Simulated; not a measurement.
# TiO: one input, then a changed one

The cell is COD entry 1536851, as deposited and not checked against the literature; nothing was relaxed. The listed cell was then made from it by scaling, straining or moving an atom.

First run: DFT, PBE, PAW with the program's default frozen-core files, scalar-relativistic.

Command: `dft run input.yaml --threads 1 --pin off --max-ram 2048MiB --backend cpu --events-out ev --progress --plain --runs-dir out` The run took 8.3 s on 1 thread of Arm Neoverse N1, on a shared host.

```yaml
crystal:
  lattice:
    - [0.0, 2.1248166993, 2.1248166993]
    - [2.1248166993, 0.0, 2.1248166993]
    - [2.1248166993, 2.1248166993, 0.0]
  atoms:
    - { symbol: Ti, position: [0.0, 0.0, 0.0] }
    - { symbol: O, position: [0.5, 0.5, 0.5] }
kpoints:
  mp_grid: { grid: [16, 16, 16] }
scf:
  occupations: { method: fermi_dirac, width: 0.08 }
hamiltonian:
  xc: pbe
  pseudopotentials: { kind: paw }
output:
  forces: true
  stress: true
  eigenvalues: true
  efg: { contact_densities: true }
  write_density: true
  write_potential: true
  elf: true
  volumetric_format: npy
```

Result: converged; pressure 5.28 GPa; no gap on the k mesh; 6 SCF iterations.

The input is then changed:

```diff
@@ -10,5 +10,6 @@
   mp_grid: { grid: [16, 16, 16] }
 scf:
-  occupations: { method: fermi_dirac, width: 0.08 }
+  occupations: { method: tetrahedron_uncorrected }
+  eigensolver: { kind: davidson }
 hamiltonian:
   xc: pbe
@@ -19,7 +20,5 @@
   eigenvalues: true
   efg: { contact_densities: true }
-  write_density: true
-  write_potential: true
-  elf: true
-  volumetric_format: npy
+basis:
+  precision: f64
```

(1) What does the second run give?

Results:

(1) It converged; energy at zero smearing +12.3 meV/atom from the first run; pressure 5.46 GPa; no gap on the k mesh; 6 SCF iterations.
